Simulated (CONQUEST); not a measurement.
# LaP: equation of state with PBEsol

Crystal: LaP.

```
La P
1.0
     4.26032    0.00000    0.00000
     0.00000    4.26032    0.00000
     0.00000    0.00000    6.02500
La P
2 2
Direct
  0.00000 0.00000 0.00000
  0.50000 0.50000 0.50000
  0.00000 0.00000 0.50000
  0.50000 0.50000 0.00000
```

- Program: CONQUEST 1.3
- Task: equation of state
- Functional: PBEsol
- Potentials or basis: PseudoDojo NC PBEsol, DZP, grid of 40 × 40 × 60 points
- k mesh: 6 × 6 × 5
- Occupations: fermi-dirac, width 0.05 eV
- Spin: no spin polarisation
- Solver: diagonalisation
- SCF tolerance: 1e-06

```json
{
 "Equilibrium volume": "26.87 Å³/atom",
 "Bulk modulus": "82 GPa",
 "Pressure derivative of the bulk modulus": "6.1 (rough: it moves with the points fitted)"
}
```

Energy against volume, from the lowest point:
| volume (Å³/atom) | energy (meV/atom) |
| --- | --- |
| 25.699 | 14.65 |
| 26.245 | 4.02 |
| 26.792 | 0.00 |
| 27.339 | 2.05 |
| 27.886 | 9.18 |
| 28.432 | 20.23 |
| 28.979 | 35.60 |

All runs of the series together: 7.2 min on 1 thread of Intel(R) Xeon(R) 6975P-C (Granite Rapids) (shared host).

Caveat: the DZP basis gives volumes some 2 % larger than converged bases do, and moduli off by several per cent; the basis of atomic orbitals isn't converged, which shifts pressures, moduli and gaps. The run has no spin-orbit coupling, so splittings on La are missing.
